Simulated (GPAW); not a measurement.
CsGeBr3 in GPAW: convergence with k mesh

Input of the first run (k mesh 1 × 1 × 1); the others differ in this setting and in those tied to it:

The input run.py:

```python
from ase import Atoms
from ase.dft.bandgap import bandgap
from ase.io import write
from ase.units import GPa
from gpaw import GPAW, PW

atoms = Atoms(['Cs', 'Br', 'Br', 'Br', 'Ge'],
              cell=[[3.9692828316, 2.2916665113, 3.3349688208],
                    [-3.9692828316, 2.2916665113, 3.3349688208],
                    [0.0, -4.5833330226, 3.3349688208]],
              scaled_positions=[[0.00130404, 0.00130404, 0.00130404],
                                [0.50547246, 0.02866813, 0.50547246],
                                [0.50547246, 0.50547246, 0.02866813],
                                [0.02866813, 0.50547246, 0.50547246],
                                [0.47708291, 0.47708291, 0.47708291]],
              pbc=True)

calc = GPAW(mode=PW(600),
            xc='PBE',
            kpts={'size': (1, 1, 1), 'gamma': True},
            occupations={'name': 'fermi-dirac', 'width': 0.05},
            nbands=31,
            convergence={'density': 1e-05, 'energy': 1e-05},
            maxiter=100,
            txt='gpaw.txt')
atoms.calc = calc
energy = atoms.get_potential_energy()
forces = atoms.get_forces()
stress = atoms.get_stress()
calc.write('gs.gpw')
write('result.traj', atoms)
print(f'Energy: {energy:.6f} eV')
print('Forces (eV/A):')
print(forces.round(4))
print('Stress (GPa):', (stress / GPa).round(3))
print('Fermi level:', round(calc.get_fermi_level(), 4), 'eV')
print(f'Gap: {bandgap(calc)[0]:.4f} eV, direct: {bandgap(calc, direct=True)[0]:.4f} eV')
```

Potentials or basis: GPAW PAW data sets (gpaw-data 1.2.1), pw.

Launch:

```bash
$ OMP_NUM_THREADS=1 python run.py
```

The cell comes from a database or a generator and needn't be the stable form of this composition.

Hardware: 1 thread of Arm Neoverse V2, with other jobs on the host.

Q: The values tried are 1 × 1 × 1, 2 × 2 × 2, 3 × 3 × 3, 4 × 4 × 4, 5 × 5 × 5, 6 × 6 × 6, loosest first. From which on does the pressure stay within 0.1 GPa of the tightest run that finished?

A: From 4 × 4 × 4 on.

```
   k mesh  energy less the tightest run, at zero smearing (meV/atom)  pressure (GPa)  largest force (eV/Å)  gap on the mesh (eV)  SCF cycles  CPU time (s)  peak memory (GiB)
1 × 1 × 1                                                    -417.48            0.44                 2.065                 5.102          10           5.7               0.19
2 × 2 × 2                                                     113.79            2.18                 0.388                 1.165          10            16               0.21
3 × 3 × 3                                                     -20.05            0.60                 0.396                 3.403          10            22               0.22
4 × 4 × 4                                                       4.90            0.99                 0.199                 1.189          10            42               0.25
5 × 5 × 5                                                      -2.00            0.84                 0.271                 2.215          10            61               0.28
6 × 6 × 6                                                       0.00            0.89                 0.246                 1.192          10           100               0.35
```

Not settled before the last step: the energy (to 1 meV/atom), the largest force (to 0.005 eV/Å), the gap on the mesh (to 0.01 eV). Meshes of other sizes hit other points, so gaps and Fermi surfaces needn't settle smoothly. The tightest run that finished is the yardstick and may itself not be fully converged.

Caveat, for the tightest run too: spin-orbit coupling is left out, which moves the levels of the heavy elements.
